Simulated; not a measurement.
Runs of the program on Li. It takes space group Im-3m (No. 229, cubic). Conventional cell: a = 3.509 Å, b = 3.509 Å, c = 3.509 Å, α = 90.00°, β = 90.00°, γ = 90.00°. Li (site symmetry m-3m) has 8 Li at 3.04 Å as nearest neighbours.

```tsv
task	level	cell	k mesh	cutoff (eV)	smearing	points for each segment of the path	mesh quality	gap on the mesh (eV)	pressure (GPa)	relaxed volume (Å³/atom)
relaxation of cell and atoms	HSEsol	relaxed	6 × 6 × 6	420	fermi-dirac 0.05 eV	-	coarse	none	0.0	20.96
relaxation of cell and atoms	HF	relaxed	6 × 6 × 6	420	fermi-dirac 0.05 eV	-	coarse	none	0.0	25.84
band structure	HSEsol	as given	6 × 6 × 6	420	fermi-dirac 0.05 eV	4	coarse	none	-0.4	-
band structure	r2SCAN	as given	11 × 11 × 11	500	fermi-dirac 0.05 eV	14	not flagged	none	-0.4	-
single point	PBE	as given	11 × 11 × 11	420	gaussian 0.016 eV	-	not flagged	none	-0.8	-
relaxation of cell and atoms	BLYP	relaxed	11 × 11 × 11	420	fermi-dirac 0.05 eV	-	not flagged	none	0.0	20.02
single point	PBE	as given	11 × 11 × 11	420	gaussian 0.02 eV	-	not flagged	none	-0.8	-
relaxation of cell and atoms	revPBE	relaxed	11 × 11 × 11	420	fermi-dirac 0.05 eV	-	not flagged	-	0.0	(a)
```

Alike in all rows: potentials or basis built-in PAW; no spin polarisation.

**Question.** Estimate the missing entries.

**Answer.** (a) 21.11.

Caveats: some runs use coarse meshes; the plane-wave basis is chosen anew once the cell has moved, so the energies of steps on either side of that aren't comparable (some runs); the PAW data sets were made with another functional, which shifts forces and pressure a little (some runs); the potentials were made for another functional, which shifts forces and pressure (some runs); the volume moved by over 15 % (some runs); the volume moved by +20 % from the deposited cell, more than functionals usually miss (some runs); the thresholds are loose for stress (some runs).

A gap of «none» marks a metal or a gap under the smearing width.

Wall-clock times: PBE single point (2 runs), 0.45 to 0.5 s each; revPBE cell relaxation, 1.4 s; r2SCAN band structure, 1.9 s; BLYP cell relaxation, 2.1 s; HSEsol cell relaxation, 15 s; HF cell relaxation, 20 s; HSEsol band structure, 34 s. They ran on 2 threads of Intel Xeon at 2.7 GHz. Launch command: `dft run input.yaml --threads 2 --pin off --max-ram 5632MiB --backend cpu --events-out ev --progress --plain --runs-dir out`. The times give a sense of scale, and aren't a controlled comparison. The hosts were shared, so the times are rough. The program was a development build.
